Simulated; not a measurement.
Input and command of a calculation (plane waves; scalar-relativistic PAW potentials unless the input names others):

```yaml
crystal:
  lattice:
    - [3.5395708455, 0.0, 0.0]
    - [-1.7697854228, 3.0653582707, 0.0]
    - [0.0, 0.0, 5.5856096816]
  atoms:
    - { symbol: Hf, position: [0.0, 0.0, 0.0] }
    - { symbol: S, position: [0.6666666667, 0.3333333333, 0.740341931] }
    - { symbol: S, position: [0.3333333333, 0.6666666667, 0.259658069] }
basis:
  ecutwfc: 420
kpoints:
  mp_grid: { grid: [12, 12, 6] }
hamiltonian:
  xc: lda
scf:
  occupations: { method: fixed }
  mixing: { algorithm: anderson, beta: 0.001, ndim: 1 }
  max_iter: 75
output:
  forces: true
  eigenvalues: true
  stress: true
```

```bash
dft run input.yaml --threads 1 --pin off --max-ram 3072MiB --backend cpu --events-out ev --progress --plain --runs-dir out
```

Abridged log:
```
Pseudopotentials: kind: paw
Pseudopotential: Hf, paw, valence charge 26, recommended cutoff 420 eV (normal)
Pseudopotential: S, paw, valence charge 6, recommended cutoff 420 eV (normal)
Functional definition: SPW92
Crystal: 3 atoms, lattice volume = 60.604 Å³
Basis set: ecut = 420 eV, 1153 PW (Γ)
Bands: 23, of which v1, the nominal top of the filled ones, is band 19 counted from 1 (18 counted from 0)
Symmetry: 12 space group operations
Space group: P-3m1 (ITA 164), of the structure as read, at distance tolerance 3.9e-5 Å
k-points: 100 of 864
Initial density: superposition of atomic densities (neutral atoms: chi_scale 0, normalization atom), corrected by the library's trained network
Initial wavefunctions: pseudopotential atomic-orbital guess
Functional: x = slater, c = lda
SCF iter   1: F=—  HF=-17220.688014 eV  |F-HF|=—  |Δ(HF+E_count)|=         —  Δρ=6.96e-3  dr2=4.40e-2  ethr=1.77e-3  ⟨swp⟩=4.9  Hψ=8710  notcnv=0  defer=188
SCF iter   2: F=—  HF=-17220.688282 eV  |F-HF|=—  |Δ(HF+E_count)|=   2.68e-4  Δρ=7.03e-3  dr2=4.58e-2  ethr=1.16e-4  ⟨swp⟩=1.0  Hψ=3102  notcnv=0  defer=148
SCF iter   3: F=—  HF=-17220.688268 eV  |F-HF|=—  |Δ(HF+E_count)|=   1.42e-5  Δρ=7.03e-3  dr2=4.58e-2  ethr=1.16e-4  ⟨swp⟩=1.0  Hψ=2300  notcnv=0
SCF iter   4: F=—  HF=-17220.688237 eV  |F-HF|=—  |Δ(HF+E_count)|=   3.05e-5  Δρ=7.02e-3  dr2=4.56e-2  ethr=1.16e-4  ⟨swp⟩=1.0  Hψ=2300  notcnv=0
SCF iter   5: F=—  HF=-17220.688207 eV  |F-HF|=—  |Δ(HF+E_count)|=   3.04e-5  Δρ=7.01e-3  dr2=4.55e-2  ethr=1.16e-4  ⟨swp⟩=1.0  Hψ=2300  notcnv=0
SCF iter   6: F=—  HF=-17220.688176 eV  |F-HF|=—  |Δ(HF+E_count)|=   3.04e-5  Δρ=7.00e-3  dr2=4.54e-2  ethr=1.16e-4  ⟨swp⟩=1.0  Hψ=2300  notcnv=0
SCF iter   7: F=—  HF=-17220.688146 eV  |F-HF|=—  |Δ(HF+E_count)|=   3.02e-5  Δρ=6.99e-3  dr2=4.52e-2  ethr=1.16e-4  ⟨swp⟩=1.0  Hψ=2300  notcnv=0
SCF iter   8: F=—  HF=-17220.688116 eV  |F-HF|=—  |Δ(HF+E_count)|=   3.03e-5  Δρ=6.98e-3  dr2=4.51e-2  ethr=1.16e-4  ⟨swp⟩=1.0  Hψ=2300  notcnv=0
   ...
SCF iter  68: F=—  HF=-17220.686478 eV  |F-HF|=—  |Δ(HF+E_count)|=   2.44e-5  Δρ=6.48e-3  dr2=3.73e-2  ethr=9.85e-5  ⟨swp⟩=1.0  Hψ=2300  notcnv=0
SCF iter  69: F=—  HF=-17220.686454 eV  |F-HF|=—  |Δ(HF+E_count)|=   2.45e-5  Δρ=6.48e-3  dr2=3.72e-2  ethr=9.82e-5  ⟨swp⟩=1.0  Hψ=2300  notcnv=0
SCF iter  70: F=—  HF=-17220.686429 eV  |F-HF|=—  |Δ(HF+E_count)|=   2.44e-5  Δρ=6.47e-3  dr2=3.71e-2  ethr=9.79e-5  ⟨swp⟩=1.0  Hψ=2300  notcnv=0
SCF iter  71: F=—  HF=-17220.686405 eV  |F-HF|=—  |Δ(HF+E_count)|=   2.41e-5  Δρ=6.46e-3  dr2=3.70e-2  ethr=9.76e-5  ⟨swp⟩=1.0  Hψ=2300  notcnv=0
SCF iter  72: F=—  HF=-17220.686382 eV  |F-HF|=—  |Δ(HF+E_count)|=   2.38e-5  Δρ=6.45e-3  dr2=3.69e-2  ethr=9.73e-5  ⟨swp⟩=1.0  Hψ=2300  notcnv=0
SCF iter  73: F=—  HF=-17220.686357 eV  |F-HF|=—  |Δ(HF+E_count)|=   2.46e-5  Δρ=6.45e-3  dr2=3.67e-2  ethr=9.70e-5  ⟨swp⟩=1.0  Hψ=5000  notcnv=0
SCF iter  74: F=—  HF=-17220.686333 eV  |F-HF|=—  |Δ(HF+E_count)|=   2.41e-5  Δρ=6.44e-3  dr2=3.66e-2  ethr=9.67e-5  ⟨swp⟩=1.0  Hψ=5000  notcnv=0
SCF iter  75: F=—  HF=-17220.686309 eV  |F-HF|=—  |Δ(HF+E_count)|=   2.40e-5  Δρ=6.43e-3  dr2=3.65e-2  ethr=9.64e-5  ⟨swp⟩=1.0  Hψ=5000  notcnv=0
Error: did not converge after 75 iterations: dr2 = 3.65e-2 (threshold 1.00e-7), under the density mixer `anderson`; at k-index 37, counted from 0 in this SCF's own list of k-points, the highest band that the last eigensolve's fill by count filled, 9.715328 eV, and the lowest that it left empty, 11.085507 eV, lay 1.370e0 eV apart, the closest at any k-point: where those lie closer than the levels still move from one iteration to the next, and no symmetry of the run holds them equal, such a fill need not settle, and opposed starting moments at zero total moment, or else a narrow smearing, may se ...
```

Problem. What is wrong with this input?

Solution. The fault is mixing far too weak (scf.mixing: not typed → {"algorithm": "anderson", "beta": 0.001, "ndim": 1}, the first being the value of the sound run). Setting it back cures it. The run stopped without converging. A reference run on usual settings, whose relaxation ended at this geometry, converged, and the end of its own relaxation has pressure 1.01 GPa, largest force 0.001 eV/Å, gap on the mesh 0.42 eV (its cell was held, or driven to that pressure on purpose).

Time: 64 s on 1 thread of Intel(R) Xeon(R) Processor @ 2.50GHz (Skylake/Cascade Lake) (shared host), peak memory 0.37 GiB.